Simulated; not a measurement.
## NbAs$_{2}$: a faulty run and its cure

Intended: NbAs$_{2}$, PBE, plane waves and PAW. The input:

```yaml
crystal:
  lattice:
    - [4.684, -1.698, 0.0]
    - [4.684, 1.698, 0.0]
    - [-3.83093, 0.0, 6.79326]
  atoms:
    - { symbol: Nb, position: [0.1574, 0.1574, 0.1965] }
    - { symbol: Nb, position: [0.8426, 0.8426, 0.8035] }
    - { symbol: As, position: [0.4059, 0.4059, 0.1084] }
    - { symbol: As, position: [0.5941, 0.5941, 0.8916] }
    - { symbol: As, position: [0.86, 0.86, 0.472] }
    - { symbol: As, position: [0.14, 0.14, 0.528] }
basis:
  ecutwfc: 420
kpoints:
  mp_grid: { grid: [12, 12, 6] }
hamiltonian:
  xc: pbe
scf:
  occupations: { method: gaussian, width: 0.1 }
output:
  forces: true
  stress: true
  eigenvalues: true
magnetization:
  spin_orbit: true
```

Command:

```bash
dft run input.yaml --threads 1 --pin off --max-ram 2560MiB --backend cpu --events-out ev --progress --plain --runs-dir out
```

The program printed:

```text
Error: inconsistent input (magnetization.spin_orbit, magnetization.noncollinear): true requires noncollinear: true — spin–orbit coupling acts on 2-spinor wavefunctions; set both flags
```

Question: Why did this happen?

Answer: The fault is spin-orbit coupling without non-collinear spin. The coupling acts on two-component spinors. The cure is the spin-orbit key removed, as no coupling was intended (to keep it, non-collinear spin must be switched on).

The change to the input:

```diff
-magnetization:
-  spin_orbit: true
```

The mended run converges, with a pressure of 2.69 GPa, a largest force of 0.135 eV/Å, no gap.

The mended run took 100 s on 1 thread of Intel(R) Xeon(R) Processor @ 2.70GHz (shared host), peak memory 1.1 GiB.